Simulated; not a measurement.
Runs of the program on AgRh. Symmetry: P-6m2, No. 187, hexagonal system. Conventional cell: a = 2.778 Å, b = 2.778 Å, c = 4.809 Å, α = 90.00°, β = 90.00°, γ = 120.00°. Around Ag (site symmetry -6m2) lie 6 Ag at 2.78 Å and 6 Rh at 2.89 Å. Rh (site symmetry -6m2) has 6 Rh at 2.78 Å and 6 Ag at 2.89 Å as nearest neighbours. The cell comes from a database or a generator and needn't be the stable form of this composition.

| task | level | potentials or basis | cell | k mesh | cutoff (eV) | smearing | basis error allowed | gap on the mesh (eV) | pressure (GPa) | largest force (eV/Å) |
| --- | --- | --- | --- | --- | --- | --- | --- | --- | --- | --- |
| single point | PBEsol | all-electron LAPW, scalar-relativistic | as given | 11 × 11 × 6 | 263 | gaussian 0.02 eV | 0.001 eV/atom | none | -10.7 | - |
| single point | PBE | all-electron LAPW, scalar-relativistic | as given | 11 × 11 × 6 | 263 | gaussian 0.05 eV | 0.001 eV/atom | none | (b) | - |
| band structure | PBEsol | all-electron LAPW, non-relativistic | as given | 11 × 11 × 6 | 263 | fermi-dirac 0.05 eV | 0.001 eV/atom | - | (a) | - |
| phonons | BLYP | all-electron LAPW, scalar-relativistic | atoms moved at random, drawn with an rms of 0.1 Å | 8 × 8 × 5 | 282 | methfessel-paxton 0.2 eV | 0.001 eV/atom | none | - | 0.84 |
| single point | PBE | all-electron LAPW, scalar-relativistic | as given | 11 × 11 × 6 | 263 | fermi-dirac 0.05 eV | 0.001 eV/atom | none | -2.3 | - |
| single point | RPBE+D4 | all-electron LAPW, scalar-relativistic | atoms moved at random, drawn with an rms of 0.1 Å | 11 × 11 × 6 | 263 | methfessel-paxton 0.1 eV | 0.001 eV/atom | none | -9.3 | (c) |
| band structure | PBEsol | all-electron PAW datasets made for the crystal | as given | 11 × 11 × 6 | 280 | fermi-dirac 0.05 eV | - | - | -10.6 | - |

Alike in all rows: no spin polarisation.

Task: Fill in the values left out.

Result: (a) -2.5; (b) -2.4; (c) 0.81.

Caveats: relativity is left out, which matters for the heavier elements (some runs); the k mesh is thin for a metal, which can move the energy by tens of meV per atom (some runs); a metal's response needs a denser mesh (some runs); pairwise dispersion overbinds metals, which lowers pressure and volume (some runs).

A k mesh can miss the band edges, and the runs leave out spin-orbit coupling on Ag, Rh.

A gap of «none» marks a metal or a gap under the smearing width.

Not every run made on this cell is shown here.

Wall times: PBEsol single point (2 atoms), 17 s; PBEsol band structure (2 runs, 2 atoms), 18 to 21 s each; PBE single point (2 runs, 2 atoms), 17 to 62 s each; RPBE+D4 single point (2 atoms), 3.8 min; BLYP phonon run, 9.5 min. They ran on one thread of various AMD EPYC, Arm Neoverse and Intel Xeon processors. Launch command: `dft run input.yaml --threads 1 --pin off --max-ram 3072MiB --backend cpu --events-out ev --progress --plain --runs-dir out`. This isn't a like-for-like benchmark. The hosts were shared, so the times are rough. The program was a development build.
